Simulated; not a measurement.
## A plane-wave run on LaP

The input, for the program (plane waves, PAW):

```yaml
crystal:
  lattice:
    - [0.0, 3.026986, 3.026986]
    - [3.026986, 0.0, 3.026986]
    - [3.026986, 3.026986, 0.0]
  atoms:
    - { symbol: P, position: [0.5, 0.5, 0.5] }
    - { symbol: La, position: [0.0, 0.0, 0.0] }
  symmetry: { tolerance: 0.0003 }
kpoints:
  mp_grid: { grid: [10, 10, 10], shift: [0, 0, 0] }
  band_path:
    path:
      - [0.0, 0.0, 0.0]
      - [0.5, 0.0, 0.5]
      - [0.625, 0.25, 0.625]
      - [0.375, 0.375, 0.75]
      - [0.0, 0.0, 0.0]
      - [0.5, 0.5, 0.5]
      - [0.5, 0.25, 0.75]
      - [0.5, 0.0, 0.5]
    npoints: 20
magnetization:
  spin_polarized: false
scf:
  occupations: { method: fermi_dirac }
  lower_state_search: "off"
  max_iter: 200
hamiltonian:
  pseudopotentials: { kind: paw }
  xc: pbe
basis:
  ecutwfc: 420
  fft_grid_basis: typed
output:
  forces: true
  stress: true
  eigenvalues: true
  bader: true
  populations: true
  elf: true
  write_potential: true
  volumetric_format: npy
  dos:
    e_range: [-12, 8]
    de: 0.05
    projected: { site_lists: { La: [La], P: [P] } }
  write_density: true
checkpoint:
  read: saved_state
```

Run as

```sh
dft run input.yaml --threads 1 --pin off --max-ram 2560MiB --backend cpu --events-out ev --progress --plain --runs-dir out
```

The run starts from an earlier solution of this cell. 

Output (shortened):

```
La: projections on atomic orbitals take those of the free atom [Kr 4d10] 4f0 5s2 5p6 5d1 6s2, of charge +0.00 (hamiltonian.pseudopotentials.projection_atoms); the dataset's partial waves leave at most 1.9e-5 of an orbital's norm unspanned inside its sphere
Pseudopotentials: kind: paw
Pseudopotential: P, paw, valence charge 5, recommended cutoff 420 eV (normal), P.paw
Pseudopotential: La, paw, valence charge 11, recommended cutoff 420 eV (normal), La.paw
Functional definition: PBE
  exchange = pbe_x(kappa = kappa, mu = beta*pi^2/3)
  correlation = pbe_c(beta = beta)
Crystal: 2 atoms, lattice volume = 55.470 Å³
Basis set: ecut = 420 eV, 1067 PW (Γ), exchange–correlation on 60×60×60 points (8 copies of the dense FFT grid, shifted against one another)
Bands: 12, of which v1, the nominal top of the filled ones, is band 8 counted from 1 (7 counted from 0)
Symmetry: 48 space group operations
Space group: Fm-3m (ITA 225), of the structure as read, at distance tolerance 1.1e-3 Å
k-points: 47 of 1000
Initial density: read from a saved state, or passed on in memory by an earlier SCF of this step, an earlier step, the calling program or the single point that the run made first
Functional: x = pbe(κ = 0.804, μ = 0.2195), c = pbe(β = 0.0667)
SCF iter   1: F=—  Δρ=2.40e-4  dr2=4.27e-5
SCF iter   2: F=—  Δρ=9.00e-5  dr2=4.36e-6
SCF iter   3: F=—  Δρ=4.24e-5  dr2=1.21e-6
SCF iter   4: F=—  Δρ=2.02e-5  dr2=1.70e-7
SCF iter   5: F=-7008.9624 eV  Δρ=3.48e-6  dr2=5.64e-9
Free energy (F): -7008.9624 eV
Harris-Foulkes:  -7008.9624 eV  (|F-HF|=7.53e-9)
Internal energy: -7008.9547 eV  (E = F + TS)
E sigma→0 (E₀):  -7008.9585 eV
Entropy (-TS):   -0.0077 eV (-3.846 meV/atom)
Fermi energy:    8.9166 eV
--- Per-component energies (eV) ---
  E_band       = -40.4693
  E_kinetic    = 260.9301
  E_local      = -396.8209  (includes V_loc(G=0)·N_el)
  E_nonlocal   = 129.7579
  E_hartree    = 122.7700
  E_xc         = -200.8913
  E_vxc        = -208.3281  (∫ρ·V_xc dr)
  E_paw        = -5986.0547  (= ΣΔE_a)
  E_vpaw       = -71.5483  (= ΣTr[D̂ρ^β])
  E_aug_tail   = 0.0000  (compensation charges beyond the density's cutoff)
  E_ewald      = -938.6458
  E_smearing   = -0.0077  (= −TS)
--- Stress (GPa, compression-positive) ---
       -0.0706       0.0000       0.0000
        0.0000      -0.0706       0.0000
        0.0000       0.0000      -0.0706
  P = ⅓ Tr σ = -0.0706 GPa (-0.706 kbar)
--- Bader charges: 2 sites ---
  site symbol  charge [e]  shift [e]
     0      P     -1.6253     0.0000
     1     La      1.6253     0.0000
```

Absolute energies hang on the potentials; compare differences alone.

Origin: a database entry at a rescaled volume. Caveats: f levels without a U or exact exchange are poorly placed.

It took 8.9 s on 1 thread of Intel(R) Xeon(R) 6975P-C (Granite Rapids) (shared host), peak memory 0.43 GiB, starting from a saved density.
